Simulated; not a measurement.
**WS2: the effect of target pressure**

WS2:

```xyz
3
Lattice="1.5790 0.9116 6.1633 -1.5790 0.9116 6.1633 0.0000 -1.8233 6.1633" Properties=species:S:1:pos:R:3 pbc="T T T"
W     0.0000    0.0000    0.0000
S     0.0000    0.0000   10.7427
S     0.0000    0.0000   13.8730
```

Measurements of this composition are mostly on another form, of space group No. 194.

Alike in all runs:

- Program: an electronic-structure code
- Task: relaxation of cell and atoms
- Functional: PBEsol
- Potentials or basis: built-in PAW
- Cutoff: 420 eV (not typed: the program's choice for these potentials)
- k mesh: 10 × 10 × 10
- Occupations: fermi-dirac, width 0.05 eV
- Spin: no spin polarisation

Each run relaxes the cell or the atoms first.

| target pressure | relaxed volume (Å³/atom) | gap on the mesh (eV) |
| --- | --- | --- |
| 0 GPa | 18.22 | 1.21 |
| 2 GPa | 17.06 | 0.89 |
| 5 GPa | 16.28 | 0.67 |
| 10 GPa | ? | ? |
| 20 GPa | 14.46 | 0.11 |
| 30 GPa | 13.73 | none |

Q: What does the run with target pressure 10 GPa give?

A: Relaxed volume 15.48 Å³/atom; gap on the mesh 0.44 eV.

Worked out: A parabola through the other rows of the relaxed volume, of slope -0.181 Å³/atom per GPa there, gives 15.55 Å³/atom, against the run's 15.48.

Caveats: the plane-wave basis is chosen anew once the cell has moved, so the energies of steps on either side of that aren't comparable; the PAW data sets come from PBE, with cores solved anew for the run's functional, which leaves a small shift of forces and pressure; spin-orbit coupling is left out, which moves the levels of the heavy elements (some runs); the volume moved by over 15 % (some runs).

A k mesh can miss the band edges.

A gap of «none» marks a metal or a gap under the smearing width.

Cost: 6 timed runs behind this (PBEsol cell relaxation; inputs of 3 atoms) took 27 to 34 s of wall time each (median 30 s), on 2 threads of AMD EPYC 7R13 (Zen 3). Launch command: `dft run input.yaml --threads 2 --pin off --max-ram 5632MiB --backend cpu --events-out ev --progress --plain --runs-dir out`. The hosts were shared, so the times are rough. The program was a development build.
